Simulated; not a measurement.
## Band table of TiB

```
Ti B
1.0
     0.00000    2.10100    2.10100
     2.10100    0.00000    2.10100
     2.10100    2.10100    0.00000
Ti B
1 1
Direct
  0.75000 0.75000 0.75000
  0.00000 0.00000 0.00000
```

Atoms are numbered in the order listed.

The cell is a database entry far from equilibrium at this level of theory, probably a faulty or high-pressure entry; it serves as a test geometry alone. It is an old determination, and later ones may differ.

Spin polarisation is left out, and whether a magnetic state lies lower isn't shown here.

Computed with DFT, PBE, all-electron LAPW, Dirac equation with spin-orbit coupling.

Numerical set-up: a Γ-centred 13×13×13 k mesh, Fermi–Dirac smearing of 0.05 eV, basis error target 0.25 meV/atom, no spin polarisation.

Path points, in fractions of the reciprocal vectors: Γ (0.000, 0.000, 0.000), X (-0.500, -0.500, 0.000), U (-0.375, -0.375, 0.250), K (-0.375, 0.000, 0.375), L (0.000, 0.000, 0.500), W (-0.500, -0.250, 0.250). Levels in eV from the Fermi level; bands 19 to 32, counted from the lowest band of the run. The gap is zero.

```
# k(1/Å) point b19 b20 b21 b22 b23 b24 b25 b26 b27 b28 b29 b30 b31 b32
0.000 Γ -8.90 -8.90 -1.91 -1.91 -1.91 -1.91 -1.90 -1.90 3.34 3.34 3.34 3.34 12.30 12.30
0.299 - -8.53 -8.53 -2.14 -2.14 -1.70 -1.70 -1.69 -1.69 2.89 2.89 3.46 3.46 12.49 12.49
0.598 - -7.53 -7.53 -2.69 -2.69 -1.08 -1.08 -1.06 -1.06 1.86 1.86 3.80 3.80 11.32 11.32
0.897 - -6.23 -6.23 -3.34 -3.34 -0.07 -0.07 -0.04 -0.04 0.98 0.98 4.26 4.26 9.28 9.28
1.196 - -5.15 -5.15 -3.92 -3.92 0.86 0.86 1.16 1.16 1.19 1.19 4.65 4.65 7.21 7.21
1.495 X -4.66 -4.66 -4.28 -4.28 1.10 1.10 1.91 1.91 1.93 1.93 4.81 4.81 6.16 6.16
1.601 - -4.62 -4.62 -4.27 -4.26 1.03 1.04 1.85 1.85 1.94 1.96 4.72 4.73 6.02 6.04
1.707 - -4.49 -4.49 -4.26 -4.24 0.89 0.89 1.67 1.67 1.95 1.99 4.53 4.55 5.78 5.81
1.812 - -4.32 -4.31 -4.21 -4.18 0.70 0.71 1.41 1.41 1.91 1.94 4.30 4.32 5.68 5.71
1.918 - -4.27 -4.25 -3.99 -3.98 0.44 0.47 1.10 1.11 1.85 1.87 4.06 4.08 5.81 5.82
2.024 U -4.30 -4.26 -3.70 -3.70 0.05 0.08 0.79 0.80 1.95 1.95 3.80 3.82 6.11 6.12
2.207 - -4.32 -4.28 -3.48 -3.47 -0.43 -0.40 0.81 0.85 1.94 1.94 3.87 3.89 6.12 6.13
2.390 - -4.33 -4.28 -3.24 -3.22 -0.91 -0.90 0.96 1.01 1.78 1.78 4.15 4.16 5.89 5.91
2.573 - -4.33 -4.28 -3.24 -3.22 -0.91 -0.90 0.96 1.01 1.78 1.78 4.15 4.16 5.89 5.91
2.756 - -4.32 -4.28 -3.48 -3.47 -0.43 -0.40 0.81 0.85 1.94 1.94 3.87 3.89 6.12 6.13
2.940 K -4.30 -4.26 -3.70 -3.70 0.05 0.08 0.79 0.80 1.95 1.95 3.80 3.82 6.11 6.12
3.257 - -4.75 -4.71 -2.78 -2.77 -1.40 -1.39 -0.06 -0.05 3.01 3.02 3.40 3.41 6.79 6.81
3.574 - -5.93 -5.91 -2.47 -2.46 -1.68 -1.67 -0.72 -0.72 2.46 2.48 4.46 4.46 7.18 7.18
3.891 - -7.38 -7.37 -2.41 -2.40 -1.42 -1.42 -1.30 -1.29 2.52 2.53 3.59 3.60 10.07 10.08
4.208 - -8.49 -8.49 -2.09 -2.09 -1.74 -1.74 -1.70 -1.70 3.02 3.03 3.33 3.33 12.09 12.10
4.526 Γ -8.90 -8.90 -1.91 -1.91 -1.91 -1.91 -1.90 -1.90 3.34 3.34 3.34 3.34 12.30 12.30
4.785 - -8.62 -8.62 -2.02 -2.02 -1.79 -1.79 -1.78 -1.78 3.22 3.22 3.22 3.23 12.07 12.07
5.044 - -7.86 -7.86 -2.29 -2.29 -1.51 -1.50 -1.50 -1.50 3.09 3.09 3.09 3.10 10.59 10.59
5.303 - -6.82 -6.82 -2.51 -2.51 -1.28 -1.27 -1.27 -1.27 3.28 3.28 3.29 3.31 8.59 8.59
5.562 - -5.92 -5.92 -2.53 -2.53 -1.21 -1.21 -1.20 -1.20 3.86 3.86 3.88 3.89 6.77 6.77
5.821 L -5.57 -5.57 -2.45 -2.45 -1.21 -1.21 -1.20 -1.20 4.23 4.23 4.25 4.25 6.00 6.00
6.032 - -5.43 -5.41 -2.50 -2.49 -1.30 -1.29 -1.05 -1.04 4.12 4.13 4.28 4.29 5.77 5.78
6.243 - -5.04 -5.02 -2.68 -2.66 -1.42 -1.41 -0.52 -0.51 3.54 3.55 4.34 4.36 5.54 5.56
6.455 - -4.60 -4.56 -2.97 -2.95 -1.31 -1.31 0.34 0.38 2.48 2.49 4.33 4.35 5.67 5.69
6.666 - -4.26 -4.21 -3.26 -3.24 -0.83 -0.82 0.98 1.01 1.74 1.76 4.13 4.14 5.89 5.91
6.878 W -4.13 -4.08 -3.38 -3.38 -0.10 -0.10 0.17 0.18 2.25 2.32 3.84 3.87 5.98 5.98
7.027 - -4.15 -4.10 -3.56 -3.56 0.16 0.16 0.24 0.25 2.23 2.30 3.89 3.91 5.97 5.97
7.177 - -4.19 -4.15 -3.94 -3.94 0.44 0.44 0.75 0.75 2.17 2.23 4.02 4.05 5.97 5.97
7.326 - -4.32 -4.32 -4.23 -4.21 0.71 0.72 1.36 1.37 2.07 2.13 4.29 4.32 5.99 5.99
7.476 - -4.57 -4.57 -4.27 -4.26 0.97 0.98 1.78 1.78 1.97 2.00 4.63 4.65 6.08 6.08
7.626 X -4.66 -4.66 -4.28 -4.28 1.10 1.10 1.91 1.91 1.93 1.93 4.81 4.81 6.16 6.16
```

Cost: the run behind this (2 atoms in its input) took 76 s (wall time) on one thread (processor not recorded). The program was a development build.
